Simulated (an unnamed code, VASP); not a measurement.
# BC63 (substitutional B in diamond): VASP beside the unnamed code, part 3 of 3

One calculation is typed for both programs; each brings its own data sets. How far apart do they land? Of the first pair: The structure shown is the start of the unnamed-code relaxation below; VASP solves that cell, so the two are compared at the walk's first step.

VASP 6.6.1 and the unnamed code.

So far. Step 6 (VASP: single point, PBE, start cell, pair 2): The run ends at a pressure of 0.81 GPa, with forces up to 3.6 eV/Å.

## Step 9: VASP: single point, PBE, relaxed atoms in a fixed cell, pair 3

Level of this step: PBE, spin-polarised from a ferromagnetic start; plane waves and PAW (C, B) (VASP).

The same cell, functional, mesh and smearing now go to VASP, with its own data sets.

The input, INCAR:

```
SYSTEM = BC63
PREC = Accurate
ENCUT = 520
EDIFF = 1E-06
NELM = 200
ISMEAR = -1
SIGMA = 0.01
LREAL = Auto
ALGO = Normal
GGA = PE
NBANDS = 176
ISPIN = 2
MAGMOM = 0.02 0.02 0.02 0.05 0.01 0.01 0.01 0.01 0.01 0.01 0.01 0.01 0.01 0.01 0.01 0.01 0.01 0.01 0.01 0.01 0.01 0.01 0.01 0.01 0.01 0.01 0.01 0.01 0.01 0.02 0.01 0.01 0.01 0.01 0.01 0.01 0.01 0.01 0.01 0.01 0.01 0.01 0.01 0.01 0.02 0.01 0.01 0.01 0.01 0.01 0.01 0.02 0.01 0.01 0.01 0.01 0.01 0.01 0.01 0.01 0.01 0.01 0.01 0.02
LORBIT = 11
LWAVE = .FALSE.
LCHARG = .FALSE.
ISIF = 2
NUPDOWN = 1
LASPH = .TRUE.
GGA_COMPAT = .FALSE.
NCORE = 2
```

The input, POSCAR:

```
BC63
1.0
    7.1774074900      0.0000000000      0.0000000000
    0.0000000000      7.1774074900      0.0000000000
    0.0000000000      0.0000000000      7.1774074900
C B
63 1
Direct
    0.9990294331      0.9985256676      0.2489662591
    0.9990104003      0.2491843789      0.9983046272
    0.2497071519      0.9985035117      0.9983076968
    0.2455990179      0.2450621610      0.2448801305
    0.1256062935      0.1251384888      0.3740061074
    0.1256213564      0.3743055694      0.1248933561
    0.3747400908      0.1251283187      0.1248541608
    0.9998938947      0.9993715421      0.7489073517
    0.9999349897      0.2495787974      0.4989561415
    0.2500619619      0.9994049498      0.4989680127
    0.2500377154      0.2495421540      0.7488600757
    0.1257511208      0.1252548061      0.8747921643
    0.1248768782      0.3765901549      0.6257413027
    0.3770782986      0.1243960026      0.6257629864
    0.3755351248      0.3750624008      0.8748929732
    0.9999253330      0.4991781636      0.2493303341
    0.9998627615      0.7490800918      0.9991496155
    0.2500093067      0.4991711297      0.9992284492
    0.2500227331      0.7490399660      0.2493144432
    0.1248963111      0.6260011738      0.3763660785
    0.1257519275      0.8750150820      0.1250174691
    0.3770760637      0.6259771077      0.1241662473
    0.3755828829      0.8751695853      0.3748415398
    0.9989677372      0.4988822295      0.7497201863
    0.9990099220      0.7499153973      0.4986921043
    0.2456884709      0.5020545316      0.5018355686
    0.2498391876      0.7496080639      0.7494526416
    0.1256541759      0.6250271183      0.8751689077
    0.1256811571      0.8753900405      0.6248377686
    0.3746775956      0.6258006829      0.6255856083
    0.3758679633      0.8752488459      0.8750673555
    0.4997063064      0.9993967034      0.2493285283
    0.4996825296      0.2495404645      0.9992211589
    0.7496274187      0.9993658906      0.9991514082
    0.7495560138      0.2495626772      0.2493052778
    0.6265010848      0.1244098824      0.3763427239
    0.6264587125      0.3765722082      0.1241497585
    0.8755425501      0.1252540133      0.1249950265
    0.8756533045      0.3751032947      0.3748288441
    0.4994230071      0.9984438460      0.7497304424
    0.5025471113      0.2451509731      0.5018152651
    0.7504806387      0.9984805046      0.4986710306
    0.7501306145      0.2493175980      0.7494100990
    0.6255402231      0.1251704556      0.8751414535
    0.6262722466      0.3742591690      0.6255580485
    0.8759008694      0.1251990547      0.6248077011
    0.8757730899      0.3753839282      0.8750520565
    0.5025126556      0.5020500185      0.2449567308
    0.4993951705      0.7498887040      0.9982818024
    0.7504047380      0.4988678201      0.9982778119
    0.7501707641      0.7496175882      0.2491073308
    0.6262915749      0.6258103980      0.3739688789
    0.6255413111      0.8753697973      0.1249382834
    0.8758606034      0.6250404482      0.1249517498
    0.8757953081      0.8752829483      0.3751509045
    0.4995271226      0.4990173170      0.7486459246
    0.4995785321      0.7488101047      0.4988409188
    0.7493463822      0.4990540263      0.4988217321
    0.7496050885      0.7490378386      0.7488834027
    0.6255932883      0.6250666475      0.8746805600
    0.6256324166      0.8748742798      0.6249137224
    0.8753967938      0.6251104115      0.6248909840
    0.8756538405      0.8751160871      0.8749254692
    0.3769644399      0.3765281077      0.3762561259
```

The input, KPOINTS:

```
Automatic mesh
0
Gamma
1 1 1
0 0 0
```

PAW data sets: C and B (PBE family, release 64).

Run with:

```console
> mpirun -np 8 vasp_gam
```

The program printed:

```text
[... set-up lines as in an earlier step ...]
 entering main loop
       N       E                     dE             d eps       ncg     rms          rms(c)
DAV:   1     0.178201841209E+04    0.17820E+04   -0.15527E+05   712   0.150E+03
DAV:   2    -0.427953111445E+03   -0.22100E+04   -0.20412E+04   936   0.342E+02
DAV:   3    -0.590410814925E+03   -0.16246E+03   -0.16010E+03   872   0.883E+01
DAV:   4    -0.594053805232E+03   -0.36430E+01   -0.36209E+01   848   0.143E+01
[...]
DAV:  14    -0.573034717685E+03   -0.25691E-04   -0.26366E-05   800   0.142E-02    0.984E-03
DAV:  15    -0.573034721406E+03   -0.37208E-05   -0.43659E-06   768   0.601E-03    0.406E-03
DAV:  16    -0.573034722064E+03   -0.65780E-06   -0.54168E-07   456   0.216E-03
   1 F= -.57303472E+03 E0= -.57303472E+03  d E =-.124471E-08  mag=     1.0000
```

OUTCAR, selected parts (step 9):

```text
  FREE ENERGIE OF THE ION-ELECTRON SYSTEM (eV)
  ---------------------------------------------------
  free  energy   TOTEN  =      -573.0347220639 eV

  energy  without entropy=     -573.0347220626  energy(sigma->0) =     -573.03472206

 magnetization (x)
# of ion       s       p       d       tot
------------------------------------------
    1        0.001   0.019   0.000   0.019
    2        0.001   0.019   0.000   0.019
    3        0.001   0.019   0.000   0.019
    4        0.003   0.056   0.000   0.059
    5        0.000   0.013   0.000   0.013
    6        0.000   0.013   0.000   0.013
    7        0.000   0.013   0.000   0.013
    8        0.000   0.010   0.000   0.010
    9        0.000   0.010   0.000   0.010
   10        0.000   0.010   0.000   0.010
   11        0.000   0.008   0.000   0.008
   12        0.000   0.008   0.000   0.009
   13        0.000   0.009   0.000   0.009
[...]
--------------------------------------------------
tot          0.019   0.766   0.000   0.785

[... 1 part as in an earlier step ...]
```

The run ends at a pressure of -1.27 GPa, with forces up to 0.043 eV/Å.

## Step 10: Side by side

What differs besides the data sets and the points named for the pairs above, as far as they apply: site moments are counted in spheres of each program's own size. Total energies have different zeros and are not compared.

Compared:

```
                             quantity  unnamed  VASP  difference
total moment, fixed by the input (μB)    1.00  1.00        0.00
                    moment on C4 (μB)    0.05  0.06       -0.01
```

The largest component of a force difference here is 18 meV/Å.

## Step 11: Summary of results

| Item | Value |
| --- | --- |
| r.m.s. force difference (single point, PBE, start cell, pair 1) | 0.67 % of the r.m.s. force |
| r.m.s. force difference (single point, PBE, start cell, pair 2) | 0.70 % of the r.m.s. force |
| difference in moment on C4 (single point, PBE, relaxed atoms in a fixed cell, pair 3) | -0.012 μB |
| r.m.s. force difference (single point, PBE, relaxed atoms in a fixed cell, pair 3) | 6.1 meV/Å |

In words: The r.m.s. force difference is 6.1 meV/Å (single point, PBE, relaxed atoms in a fixed cell, pair 3), within the 12 meV/Å picked in this series as the mark of a large difference. Pairs 1 and 2 hold one cell, so they aren't independent. 1 further pair of this series is not shown here. Such differences can come from data sets, numerical settings and the points named under the comparisons, not from the functional's error against experiment.

[Lines on the potential files, build, host, timing and source positions are cut from VASP's logs without a mark.]

[Logs are printed without paths, hosts, clocks, repeated set-up lines and the standing remarks that a program may print on its own settings, such as how far it seeks lower states.]

[Hosts, paths, dates, database ids (printed as entryN), source tags and the programs' standing remarks are cut or masked in the printed files.]

[VASP runs that did not converge can be left out without a line of their own.]
